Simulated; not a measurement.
ZrN, space group P-3m1, cell relaxations under several functionals

With the Python package of the program (0.2.0).

Input file `POSCAR_zrn`:
```text
ZrN
1.0
   3.20902150    0.00000000    0.00000000
  -1.60451075    2.77909414    0.00000000
   0.00000000    0.00000000    5.51691900
Zr N
2 2
Direct
   0.66666667    0.33333333    0.74527000
   0.33333333    0.66666667    0.25473000
   0.00000000    0.00000000    0.00000000
   0.00000000    0.00000000    0.50000000
```

Run as a notebook:

In [1]:
```python
import warnings

import dft
from ase.io import read
import numpy as np
```

In [2]:
```python
def edges_and_angles(cell):
    cell = np.asarray(cell)
    a, b, c = np.linalg.norm(cell, axis=1)
    cosines = cell[1] @ cell[2] / (b * c), cell[0] @ cell[2] / (a * c), cell[0] @ cell[1] / (a * b)
    return (a, b, c, *np.degrees(np.arccos(cosines)))
```

In [3]:
```python
warnings.simplefilter("ignore", dft.DeckWarning)

atoms = read("POSCAR_zrn", format="vasp")
cell = dft.Crystal.from_ase(atoms)
```

In [4]:
```python
len(cell.resolved().sites)
```
Out [4]:
```text
4
```

In [5]:
```python
base = (
    cell.calculation()
    .basis(450)
    .kpoints(8, 8, 4)
    .occupations("gaussian", width=0.05)
    .relax(cell=True, max_steps=60)
)
```

In [6]:
```python
levels = [("blyp", "d3bj"), ("lda", "none"), ("pbesol", "d3bj")]
print("level            a       b       c    alpha   beta  gamma  V/atom  steps")
for name, dispersion in levels:
    seen = []
    run = base.functional(name, dispersion=dispersion).session().plan()
    result = run.execute(on_event=lambda e: seen.append(e) if e["event"] == "relax_step" else None)
    cell = result.lattice.cell_ang
    label = name if dispersion == "none" else f"{name}+{dispersion}"
    print("{:13s} {:7.4f} {:7.4f} {:7.4f} {:6.2f} {:6.2f} {:6.2f}".format(label, *edges_and_angles(cell)), f"{abs(np.linalg.det(cell)) / len(result.lattice.sites):7.3f} {len(seen):5d}")
```
```text
level            a       b       c    alpha   beta  gamma  V/atom  steps
blyp+d3bj      3.1607  3.1607  5.4837  90.00  90.00 120.00  11.861    10
lda            3.1398  3.1398  5.4165  90.00  90.00 120.00  11.561     9
pbesol+d3bj    3.1361  3.1361  5.4105  90.00  90.00 120.00  11.521     9
```

From smallest to largest: PBEsol+D3BJ (11.52 Å³ an atom, -6.3 % against the start), LDA (11.56 Å³ an atom, -6.0 % against the start) and BLYP+D3BJ (11.86 Å³ an atom, -3.6 % against the start). The spread is 2.9 % in volume.

Notes:
- No spin polarisation was allowed.
- BLYP and dispersion corrections can be off by several per cent in the lattices of metals, and by several GPa in the pressure at a fixed cell.
- For a metal this k-point mesh is coarse: on a finer one energies can move by several to tens of meV an atom and pressures by half a GPa or more, differences at one mesh by less.
- The cell relaxed to the group P6_3/mmc; tensors and edges are in the axes of the typed cell.
- This cell is a computed structure, which may not be the phase found in nature.
- It ran for 56 s on 1 thread of Arm Neoverse V1 (shared host), peak memory 0.48 GiB.
